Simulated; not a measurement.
**YTe on a mismatched substrate**

Theory: DFT PBEsol, scalar-relativistic, plane waves, PAW. Settings: 420 eV cutoff, 12×12×10 k-mesh, Gaussian smearing of 0.10 eV, no spin polarisation.

Reference structure (relaxed):

```xyz
4
Lattice="3.0398 3.0398 0.0000 -3.0398 3.0398 0.0000 0.0000 0.0000 6.0796" Properties=species:S:1:pos:R:3 pbc="T T T"
Y     0.0000    0.0000    0.0000
Y     0.0000    3.0398    3.0398
Te    0.0000    3.0398    0.0000
Te    0.0000    0.0000    3.0398
```

The a-b plane is strained alike in both directions, as on a substrate, while c and the atoms relax within the symmetry that the strain leaves. Stress is positive in compression; energies are free energies at the smearing used, per atom. In a metal the modulus and the response of c depend on the k mesh and the smearing, and in simple metals such as Al they can be off by tens of per cent.

```csv
strain (%),c (Å),σ in plane (GPa),ΔE (meV/atom)
-4.5,6.1193,11.65,81.94
-3.0,6.1036,7.07,34.67
-1.5,6.0889,3.25,8.38
+0.0,6.0796,0.06,0.00
+1.5,6.0632,-2.56,6.83
+3.0,6.0499,-4.68,26.43
+4.5,6.0370,-6.37,56.58
```

Task: Get the biaxial modulus twice, from the stresses and from the energies of the innermost pair.

Result: From stress: M = −Δσ/Δε = (3.25 − (-2.56)) / 0.030 = 194 GPa. Two in-plane directions each store σε/2, so the energy density is Mε²: M = (mean ΔE)/(V ε²) = 7.60 meV / (28.089 Å³ × 0.015²) × 0.16022 GPa Å³/meV = 193 GPa. The two agree.

Task: How well does Mε², with M from the stresses, predict the outermost points?

Result: 68.7 meV predicted against 81.9 computed at -4.5 %; 68.7 meV predicted against 56.6 computed at +4.5 %. Compression costs more than stretching, the usual sign of bonds that stiffen as they shorten.

Task: How does c respond, and up to what thickness can a film with 1 % or 2 % misfit stay coherent on a thick substrate?

Result: c answers with ε_c = −0.14 ε. In an isotropic solid that ratio is 2ν/(1 − ν), so ν = r/(2 + r) = 0.07. A film of thickness h stores Mε²h per area, 19.4 mJ/m² per nm at 1 %. The Matthews–Blakeslee balance for pure edge misfit dislocations, h = b/(8πf(1 + ν)) × (ln(h/b) + 1), with b taken as the in-plane vector a = 4.30 Å, solved by iteration, gives 5.8 nm at f = 1 % and 2.1 nm at 2 %. This is an isotropic estimate in which the moduli cancel; the real Burgers vector, glide system, anisotropy and slow kinetics can shift it by a factor of a few, mostly upward.

Wall-clock times with 4 atoms in the input, where recorded: PBEsol single point, 8.5 s; PBEsol cell relaxation (6 runs), 44 to 50 s each. They ran on one thread of AMD EPYC 9R45 (Zen 5). Launch command: `dft run input.yaml --threads 1 --pin off --max-ram 2560MiB --backend cpu --events-out ev --progress --plain --runs-dir out`. Each time covers all that its run computed. The hosts were shared, and the program was a development build.
